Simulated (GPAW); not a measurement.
Runs of GPAW 26.7.0 on W. The structure is cubic, space group Im-3m (No. 229). The conventional cell has a = 3.165 Å, b = 3.165 Å, c = 3.165 Å, α = 90.00°, β = 90.00°, γ = 90.00°. W (site symmetry m-3m) is surrounded by 8 W at 2.74 Å. 

```tsv
task	level	potentials or basis	U	cell	k mesh	smearing	band path	band points	optimizer	fmax	max steps	gap on the mesh (eV)	pressure (GPa)	V0 of scaled cells (Å³/atom)	relaxed volume (Å³/atom)	B0 (GPa)
single point	PBE	GPAW PAW data sets (gpaw-data 1.2.1), pw	-	as given	12 × 12 × 12	gaussian 0.024 eV	-	-	-	-	-	none	5.8	-	-	-
band structure	LDA	the program's PAW data sets (release 1.2.1) made for this functional, pw	-	as given	12 × 12 × 12	fermi-dirac 0.05 eV	GHNGPH,PN	60	-	-	-	-	-9.9	-	-	-
relaxation of cell and atoms	PBEsol+D3	PAW data sets generated in the run's folder for this functional, pw	-	relaxed	12 × 12 × 12	fermi-dirac 0.05 eV	-	-	BFGS	0.02 eV/Å	60	none	-0.1	-	15.36	-
single point	LDA+U	the program's PAW data sets (release 1.2.1) made for this functional, pw	W d U = 4 eV	as given	12 × 12 × 12	fermi-dirac 0.05 eV	-	-	-	-	-	none	-3.2	-	-	-
relaxation of cell and atoms	PBEsol+D3(BJ)	PAW data sets generated in the run's folder for this functional, pw	-	relaxed	12 × 12 × 12	fermi-dirac 0.05 eV	-	-	BFGS	0.02 eV/Å	60	none	-0.1	-	15.31	-
equation of state	revPBE	the program's PAW data sets (release 1.2.1) made for this functional, pw	-	as given	10 × 10 × 10	fermi-dirac 0.05 eV	-	-	-	-	-	-	-	16.28	-	(a)
equation of state	LDA	the program's PAW data sets (release 1.2.1) made for this functional, pw	-	as given	12 × 12 × 12	fermi-dirac 0.05 eV	-	-	-	-	-	-	-	(b)	-	327
single point	PBE	GPAW PAW data sets (gpaw-data 1.2.1), pw	-	as given	12 × 12 × 12	gaussian 0.022 eV	-	-	-	-	-	none	5.8	-	-	-
```

Alike in all rows: no spin polarisation; cutoff (eV) 600.

Problem. Fill in the values left out.

Solution. (a) 300; (b) 15.35.

Caveats: the real-space grid changes only in steps as the cell moves (some runs); pairwise dispersion overbinds metals, which lowers pressure and volume (some runs); U without spin polarisation on a metal has little footing (some runs); the U is typed as a test and isn't derived for this compound (some runs).

A k mesh can miss the band edges, and the runs leave out spin-orbit coupling on W.

A gap of «none» marks a metal or a gap under the smearing width.

Not every run made on this cell is shown here.

Wall times: LDA+U single point, 9.4 s; PBE single point (2 runs), 11 s each; LDA band structure, 11 s; PBEsol+D3 cell relaxation, 24 s; PBEsol+D3(BJ) cell relaxation, 25 s; revPBE equation of state, 46 s; LDA equation of state, 49 s. They ran on one thread of various Arm Neoverse and Intel Xeon processors. This isn't a like-for-like benchmark. The hosts were shared, so the times are rough.
